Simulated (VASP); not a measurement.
# GaP, self-consistent run: which settings are enough?

GaP, P1 (no. 1), 2 atoms in the cell. PBE; PAW potentials Ga_d, P (PBE set). VASP 6.6.1. The atoms are moved at random off their ideal places.

Wanted: energy within 1 meV/atom; forces within 0.005 eV/Å; pressure within 0.1 GPa.

POSCAR:
```
GaP
1.0
    0.0000000000      2.7252500000      2.7252500000
    2.7252500000      0.0000000000      2.7252500000
    2.7252500000      2.7252500000      0.0000000000
Ga P
1 1
Direct
   -0.0072580000      0.0042610000      0.0006400000
    0.7428600000      0.7497580000      0.7530010000
```

## One numerical tag moved

| One numerical tag moved | Energy less reference (meV/atom) | Forces, largest deviation (eV/Å) | Pressure (GPa) | SCF iterations |
|---|---|---|---|---|
| default | 0.0 | 0.0000 | 2.49 | 14 |
| RANDOM_GENERATOR = pcg_32 | 0.0 | 0.0000 | 2.49 | 14 |
| NDAV = 2 | 0.0 | 0.0000 | 2.49 | 14 |
| EBREAK = 1e-10 | 0.0 | 0.0000 | 2.49 | 14 |
| WEIMIN = 0.0 | 0.0 | 0.0000 | 2.49 | 14 |
| DEPER = 0.6 | 0.0 | 0.0000 | 2.50 | 14 |
| NDAV = 8 | 0.0 | 0.0000 | 2.49 | 14 |
| LMAXPAW = -1 | 4.6 | 0.0003 | 2.63 | 13 |
| EBREAK = 0.0001 | 0.0 | 0.0000 | 2.45 | 17 |

Chosen: default.

## The input

INCAR:
```
SYSTEM = GaP
ALGO = Normal ; EDIFF = 1E-7
ENCUT = 520 ; ISIF = 2
ISMEAR = 0 ; LASPH = .True.
LCHARG = .False. ; LREAL = .False.
LWAVE = .False. ; NELM = 100
PREC = Accurate ; SIGMA = 0.02
```

KPOINTS:
```
k-points
0
Gamma
  7 7 7
```

Commands:
```
cat potpaw_PBE.64/Ga_d/POTCAR potpaw_PBE.64/P/POTCAR > POTCAR
mpirun -np 1 vasp_std > vasp.out
```

The chosen input took VASP 6.6.1 90 s on 1 core (Intel Xeon Platinum 8259CL @ 2.50GHz (Skylake/Cascade Lake)), a shared host.

## An input that fails: LMAXPAW = -1 without LASPH

It runs to its end, but against the unchanged starting input it is off by 4.6 meV/atom in the energy, 0.0003 eV/Å in the forces, 0.14 GPa in the pressure.

Changes against the starting input:
```
- LASPH = True
+ LASPH = False
+ LMAXPAW = -1
```
